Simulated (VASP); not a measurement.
# YMgGa (P-62m) in VASP: single point with PBE

Aim: the single point of YMgGa with PBE.

Program: VASP 6.6.1. These are calculated values, not measurements. Logs are shortened: lines on timing, memory, paths and dates and some standing lists are left out, and cuts for length are marked.

## 1. The cell of the first run

Symmetry: P-62m, No. 189, hexagonal system. The conventional cell has a = 7.294 Å, b = 7.294 Å, c = 4.436 Å, α = 90.00°, β = 90.00°, γ = 120.00°. Y (site symmetry m2m) has 6 Ga at 3.10 to 4.19 Å and 6 Mg at 3.28 to 3.49 Å and 4 Y at 3.77 Å within 4.2 Å. Within 3.7 Å of Mg (site symmetry m2m) lie 4 Ga at 2.82 to 2.84 Å and 2 Mg at 3.08 Å and 6 Y at 3.28 to 3.49 Å. Ga (site symmetry -6) has 3 Mg at 2.82 Å and 6 Y at 3.11 Å within 3.7 Å. Within 3.7 Å of Ga (site symmetry -62m) lie 6 Mg at 2.84 Å and 3 Y at 3.10 Å.

## 2. Single point, PBE

INCAR

```
PREC = Accurate
ENCUT = 520
EDIFF = 1E-6
ISMEAR = 0
SIGMA = 0.1
LREAL = F
LASPH = T
NELM = 100
ALGO = Fast
ISIF = 2
LWAVE = F
LCHARG = F
GGA = PE
NBANDS = 49
```

KPOINTS

```
regular mesh
0
Gamma
  6 6 8
```

POSCAR

```
YMgGa
1.0
    7.2943156708      0.0000002899      0.0000000000
   -3.6471580865      6.3170625292      0.0000000000
    0.0000000000      0.0000000000      4.4360684876
Y Mg Ga
3 3 3
Direct
    0.0000000000      0.5744539876      0.5000000000
    0.4255460124      0.4255460124      0.5000000000
    0.5744539876      0.0000000000      0.5000000000
    0.0000000000      0.2436920982      0.0000000000
    0.7563079018      0.7563079018      0.0000000000
    0.2436920982      0.0000000000      0.0000000000
    0.3333333333      0.6666666667      0.0000000000
    0.6666666667      0.3333333333      0.0000000000
    0.0000000000      0.0000000000      0.5000000000
```

Potentials or basis: VASP PAW PBE potentials, release 64 (Y_sv, Mg, Ga_d).

Launch:

```
> cat potpaw_PBE.64/Y_sv/POTCAR potpaw_PBE.64/Mg/POTCAR potpaw_PBE.64/Ga_d/POTCAR > POTCAR
> mpirun -np 1 vasp_std > vasp.out
```

OUTCAR:

```text
PREC = Accurate
   ENCUT = 520
   EDIFF = 1E-6
   ISMEAR = 0
   LREAL = F
   LASPH = T
   NELM = 100
   ISIF = 2
   GGA = PE

 ion  position               nearest neighbor table
   1  0.000  0.574  0.500-   9 3.10   7 3.11   7 3.11   8 3.11   8 3.11   4 3.28   4 3.28   6 3.49
                             6 3.49   5 3.49   5 3.49   3 3.77   2 3.77   3 3.77   2 3.77
   2  0.426  0.426  0.500-   9 3.10   8 3.11   8 3.11   7 3.11   7 3.11   5 3.28   5 3.28   4 3.49
                             4 3.49   6 3.49   6 3.49   1 3.77   1 3.77   3 3.77   3 3.77
   3  0.574  0.000  0.500-   9 3.10   8 3.11   8 3.11   7 3.11   7 3.11   6 3.28   6 3.28   4 3.49
                             4 3.49   5 3.49   5 3.49   1 3.77   1 3.77   2 3.77   2 3.77
   4  0.000  0.244  0.000-   8 2.82   7 2.82   9 2.84   9 2.84   5 3.08   6 3.08   1 3.28   1 3.28
                             3 3.49   3 3.49   2 3.49   2 3.49
   5  0.756  0.756  0.000-   7 2.82   8 2.82   9 2.84   9 2.84   6 3.08   4 3.08   2 3.28   2 3.28
                             1 3.49   1 3.49   3 3.49   3 3.49
   6  0.244  0.000  0.000-   7 2.82   8 2.82   9 2.84   9 2.84   5 3.08   4 3.08   3 3.28   3 3.28
                             1 3.49   1 3.49   2 3.49   2 3.49
   7  0.333  0.667  0.000-   6 2.82   4 2.82   5 2.82   1 3.11   1 3.11   3 3.11   3 3.11   2 3.11
                             2 3.11
   8  0.667  0.333  0.000-   4 2.82   6 2.82   5 2.82   3 3.11   3 3.11   1 3.11   1 3.11   2 3.11
                             2 3.11
   9  0.000  0.000  0.500-   5 2.84   5 2.84   6 2.84   6 2.84   4 2.84   4 2.84   2 3.10   3 3.10
                             1 3.10

  LATTYP: Found a hexagonal cell.
 ALAT       =     7.2943156708
 C/A-ratio  =     0.6081541693

  Lattice vectors:

 A1 = (   7.2943156708,   0.0000002899,   0.0000000000)
 A2 = (  -3.6471580865,   6.3170625292,   0.0000000000)
 A3 = (   0.0000000000,   0.0000000000,   4.4360684876)

Analysis of symmetry for initial positions (statically):
=====================================================================
 Subroutine PRICEL returns:
 Original cell was already a primitive cell.

 Routine SETGRP: Setting up the symmetry group for a
 hexagonal supercell.

 Subroutine GETGRP returns: Found 12 space group operations
 (whereof 12 operations were pure point group operations)
 out of a pool of 24 trial point group operations.

The static configuration has the point symmetry D_3h.

Analysis of symmetry for dynamics (positions and initial velocities):
=====================================================================
 Subroutine PRICEL returns:
 Original cell was already a primitive cell.

 Routine SETGRP: Setting up the symmetry group for a
 hexagonal supercell.

 Subroutine GETGRP returns: Found 12 space group operations
 (whereof 12 operations were pure point group operations)
 out of a pool of 24 trial point group operations.

The dynamic configuration has the point symmetry D_3h.

 Subroutine INISYM returns: Found 12 space group operations
 (whereof 12 operations are pure point group operations),
 and found     1 'primitive' translations

----------------------------------------------------------------------------------------

                                     Primitive cell

  volume of cell :     204.4080

  direct lattice vectors                    reciprocal lattice vectors
     7.294315671  0.000000290  0.000000000     0.137093049  0.079150716  0.000000000
    -3.647158087  6.317062529  0.000000000    -0.000000006  0.158301421  0.000000000
     0.000000000  0.000000000  4.436068488     0.000000000  0.000000000  0.225424833

  length of vectors
     7.294315671  7.294315671  4.436068488     0.158301421  0.158301421  0.225424833

  position of ions in fractional coordinates (direct lattice)
     0.000000000  0.574453988  0.500000000
     0.425546012  0.425546012  0.500000000
     0.574453988  1.000000000  0.500000000
     0.000000000  0.243692098  0.000000000
     0.756307902  0.756307902  0.000000000
     0.243692098  1.000000000  0.000000000
     0.333333333  0.666666667  0.000000000
     0.666666667  0.333333333  0.000000000
     0.000000000  0.000000000  0.500000000

  ion indices of the primitive-cell ions
   primitive index   ion index
                 1           1
                 2           2
                 3           3
                 4           4
                 5           5
                 6           6
                 7           7
                 8           8
                 9           9

----------------------------------------------------------------------------------------

 KPOINTS: regular mesh

Automatic generation of k-mesh.
 Grid dimensions read from file:
 generate k-points for:    6    6    8

 Generating k-lattice:

  Cartesian coordinates                     Fractional coordinates (reciprocal lattice)
     0.022848842  0.013191786  0.000000000     0.166666667  0.000000000  0.000000000
    -0.000000001  0.026383570  0.000000000    -0.000000000  0.166666667  0.000000000
     0.000000000  0.000000000  0.028178104     0.000000000  0.000000000  0.125000000

  Length of vectors
     0.026383570  0.026383570  0.028178104

  Shift w.r.t. Gamma in fractional coordinates (k-lattice)
     0.000000000  0.000000000  0.000000000

 Subroutine IBZKPT returns following result:
 ===========================================

 Found     35 irreducible k-points:

 Following reciprocal coordinates:
            Coordinates               Weight
  0.000000  0.000000  0.000000      1.000000
  0.166667  0.000000  0.000000      6.000000
  0.333333  0.000000  0.000000      6.000000
  0.500000  0.000000  0.000000      3.000000
  0.166667  0.166667  0.000000      6.000000
  0.333333  0.166667  0.000000     12.000000
[... 16 lines left out ...]
  0.166667  0.000000  0.375000     12.000000
  0.333333  0.000000  0.375000     12.000000
 [... further k-points ...]
   k-points           NKPTS =     35   k-points in BZ     NKDIM =     35   number of bands    NBANDS=     49
   number of dos      NEDOS =    301   number of ions     NIONS =      9
   total plane-waves  NPLWV = 104976
   dimension x,y,z NGX =    54 NGY =   54 NGZ =   36
   dimension x,y,z NGXF=   108 NGYF=  108 NGZF=   72
   ions per type =               3   3   3
   NGX,Y,Z   is equivalent  to a cutoff of  12.31, 12.31, 13.49 a.u.
   NGXF,Y,Z  is equivalent  to a cutoff of  24.61, 24.61, 26.98 a.u.
 SYSTEM =  unknown system
   PREC   = accura    normal or accurate (medium, high low for compatibility)
   ISTART =      0    job   : 0-new  1-cont  2-samecut
   ICHARG =      2    charge: 1-file 2-atom 10-const
   ISPIN  =      1    spin polarized calculation?
   LNONCOLLINEAR =      F non collinear calculations
   LSORBIT =      F    spin-orbit coupling
   LASPH  =      T    aspherical Exc in radial PAW
   ENCUT  =  520.0 eV  38.22 Ry    6.18 a.u.  13.56 13.56  8.25*2*pi/ulx,y,z
   NELM   =    100;   NELMIN=  2; NELMDL= -5     # of ELM steps
   EDIFF  = 0.1E-05   stopping-criterion for ELM
   LREAL  =      F    real-space projection
   EDIFFG = 0.1E-04   stopping-criterion for IOM
   NSW    =      0    number of steps for IOM
   IBRION =     -1    ionic relax: 0-MD 1-quasi-New 2-CG
   NFREE  =      0    steps in history (QN), initial steepest desc. (CG)
   ISIF   =      2    stress and relaxation
   ISYM   =      2    0-nonsym 1-usesym 2-fastsym
   POTIM  = 0.5000    time-step for ionic-motion
   TEBEG  =    0.0;   TEEND  =   0.0 temperature during run
   PSTRESS=    0.0 pullay stress
   NELECT =      78.0000    total number of electrons
   NUPDOWN=      -1.0000    fix difference up-down
   EMIN   =  10.00;   EMAX   =-10.00  energy-range for DOS
   EFERMI =   0.00;   METHOD = LEGACY
   ISMEAR =     0;   SIGMA  =   0.10  broadening in eV -4-tet -1-fermi 0-gaus
   EFERMI_NEDOS =   21; number of points for ismear=-14 and -15
   IALGO  =     68    algorithm
   IMIX   =      4    mixing-type and parameters
     AMIX     =   0.40;   BMIX     =  1.00
     AMIX_MAG =   1.60;   BMIX_MAG =  1.00
  volume/ion in A,a.u.               =      22.71       153.27
  Fermi-wavevector in a.u.,A,eV,Ry     =   1.187427  2.243912 19.183992  1.409984
  Thomas-Fermi vector in A             =   2.323579
   LORBIT       =      0    0 simple, 1 ext, 2 COOP (PROOUT), +10 PAW based schemes
   GGA     = PE    functional components
   LHFCALC =     F    Hartree Fock is set to
   AEXX    =    0.0000 exact exchange contribution
   IVDW    =     0    specifies the selected vdW correction
   LEPSILON=     F    determine dielectric tensor
   LRPA    =     F    only Hartree local field effects (RPA)
 non-spin polarized calculation
 RMM-DIIS sequential band-by-band and
 Gauss-broadening in eV      SIGMA  =   0.10
  energy-cutoff  :      520.00
  volume of cell :      204.41
 maximum number of plane-waves:      5572
   NGX = 27   NGY = 27   NGZ = 17

 number of electron      77.9999967 magnetization

 Free energy of the ion-electron system (eV)
  ---------------------------------------------------
  ext. energy  EPLUGINS =         0.00000000
  ---------------------------------------------------
  free energy    TOTEN  =       -37.22110003 eV

  energy without entropy =      -37.21410509  energy(sigma->0) =      -37.21760256

 E-fermi :   3.9529     XC(G=0):  -9.8818

 val. band max:        3.8931190654   @ k =   0.0000   0.0000   0.1250
 cond. band min:       3.9669541648   @ k =   0.3333   0.0000   0.0000
 fundamental gap:      0.0738350995
 Fermi energy:         3.9528867987

 k-point     1 :       0.0000    0.0000    0.0000
  band No.  band energies     occupation
      1     -38.8825      2.00000
      2     -38.8650      2.00000
      3     -38.8650      2.00000
      4     -18.9876      2.00000
      5     -18.9876      2.00000
      6     -18.9454      2.00000
[... 41 lines left out ...]
     48       6.9278      0.00000
     49       7.0042      0.00000
[... 1194 lines left out ...]
     48       7.0496      0.00000
     49       7.4059      0.00000

 [... further k-points ...]

------------------------ aborting loop because EDIFF is reached ----------------------------------------

  FORCE on cell =-STRESS in cart. coord.  units (eV):
  Direction    XX          YY          ZZ          XY          YZ          ZX
  --------------------------------------------------------------------------------------
  -------------------------------------------------------------------------------------
  Total       -0.0365601     -0.0365601     -0.0583894      0.0000000      0.0000000      0.0000000
  in kB       -0.2865633     -0.2865633     -0.4576636      0.0000000      0.0000000      0.0000000
  external PRESSURE =      -0.3435967 kB  Pullay stress =       0.0000000 kB

 VOLUME and BASIS-vectors are now :
 -----------------------------------------------------------------------------
  energy-cutoff  :      520.00
  volume of cell :      204.41
      direct lattice vectors                 reciprocal lattice vectors
     7.294315671  0.000000290  0.000000000     0.137093049  0.079150716  0.000000000
    -3.647158087  6.317062529  0.000000000    -0.000000006  0.158301421  0.000000000
     0.000000000  0.000000000  4.436068488     0.000000000  0.000000000  0.225424833

 POSITION                                       TOTAL-FORCE (eV/Angst)
 -----------------------------------------------------------------------------------
     -2.09512      3.62886      2.21803         0.000467     -0.000809      0.000000
      1.55203      2.68820      2.21803         0.000467      0.000809      0.000000
      4.19025      0.00000      2.21803        -0.000935     -0.000000      0.000000
     -0.88878      1.53942      0.00000         0.001573     -0.002725      0.000000
      2.75837      4.77764      0.00000         0.001573      0.002725     -0.000000
      1.77757      0.00000      0.00000        -0.003147     -0.000000      0.000000
     -0.00000      4.21138      0.00000        -0.000000      0.000000      0.000000
      3.64716      2.10569      0.00000        -0.000000      0.000000      0.000000
      0.00000      0.00000      2.21803        -0.000000      0.000000      0.000000
 -----------------------------------------------------------------------------------
    total drift:                               -0.000001     -0.000001     -0.000000

  FREE ENERGIE OF THE ION-ELECTRON SYSTEM (eV)
  ---------------------------------------------------
  free  energy   TOTEN  =       -37.2211000334 eV

  energy  without entropy=      -37.2141050947  energy(sigma->0) =      -37.21760256
```

It took 20 min on 1 thread of Intel Xeon Platinum 8488C (Sapphire Rapids), shared host; peak memory 0.54 GiB.

What came out:

| Quantity | Value |
| --- | --- |
| Free energy | -37.2211 eV |
| Pressure | 0.0 GPa |
| Largest force | 0.003 eV/Å |
| Band gap on the k mesh | zero (bands 39 and 40 overlap by 0.38 eV) |

Forces on the atoms (eV/Å):
```
Y    0.000 -0.001  0.000
Y    0.000  0.001  0.000
Y   -0.001  0.000  0.000
Mg   0.002 -0.003  0.000
Mg   0.002  0.003  0.000
Mg  -0.003  0.000  0.000
Ga   0.000  0.000  0.000
Ga   0.000  0.000  0.000
Ga   0.000  0.000  0.000
```

Levels at points of the mesh, in eV from the Fermi level:
```tsv
k point	band 36	band 37	band 38	band 39	band 40	band 41	band 42	band 43
(0.00, 0.00, 0.00)	-0.59	-0.41	0.39	0.39	0.66	0.66	0.71	0.71
(0.50, 0.00, 0.00)	-0.71	-0.62	-0.55	-0.18	0.12	0.13	0.43	1.42
(0.00, 0.00, 0.50)	-1.28	-1.28	-1.28	-0.70	0.04	0.04	1.48	1.48
(0.50, 0.00, 0.50)	-1.28	-1.26	-1.06	-0.84	0.62	0.65	0.79	1.14
```

The gap in the log of VASP goes by the Fermi energy; the results here count the filled bands.